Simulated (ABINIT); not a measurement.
HfPbO3:

```xyz
5
Lattice="4.1555 0.0000 0.0000 0.0000 4.1555 0.0000 0.0000 0.0000 4.1555" Properties=species:S:1:pos:R:3 pbc="T T T"
Pb    0.0000    0.0000    0.0000
Hf    2.0777    2.0777    2.0777
O     2.0777    2.0777    0.0000
O     2.0777    0.0000    2.0777
O     0.0000    2.0777    2.0777
```

The cell comes from a database or a generator and needn't be the stable form of this composition.

Base run:

- Program: ABINIT 10.8.3 (patched build)
- Functional: PBEsol
- Potentials or basis: PseudoDojo NC SR PBEsol v0.4.1 standard
- Cutoff: 1143 eV
- k mesh: 7 × 7 × 7
- Occupations: fermi-dirac, width 0.05 eV
- Spin: no spin polarisation

Its results: band gap on the k mesh 2.62 eV, indirect (least direct gap 2.75 eV); pressure -5.9 GPa.

Task: The run is repeated on the same cell with these changes: functional from PBEsol to LDA; potentials or basis from PseudoDojo NC SR PBEsol v0.4.1 standard to JTH PAW LDA v2.0; cutoff from 1143 eV to 626 eV. What comes out?

Result: Band gap on the k mesh 2.58 eV, indirect (least direct gap 2.74 eV); pressure -10.4 GPa.

Caveats: spin-orbit coupling is left out, which as a rule narrows the gap of such compounds by several tenths of an eV; an odd mesh through Γ misses points on the zone boundary, where band edges often lie (some runs); the mesh misses the band edges, which the band path finds closer together (some runs).

Not every run made on this cell is shown here.

Wall-clock times with 5 atoms in the input: PBEsol single point, 2.4 min; LDA band structure, 3.1 min. They ran on one thread of Arm Neoverse V2. Launch command: `abinit run.abi > log 2>&1`. The times give a sense of scale, and aren't a controlled comparison. The hosts were shared with other jobs.
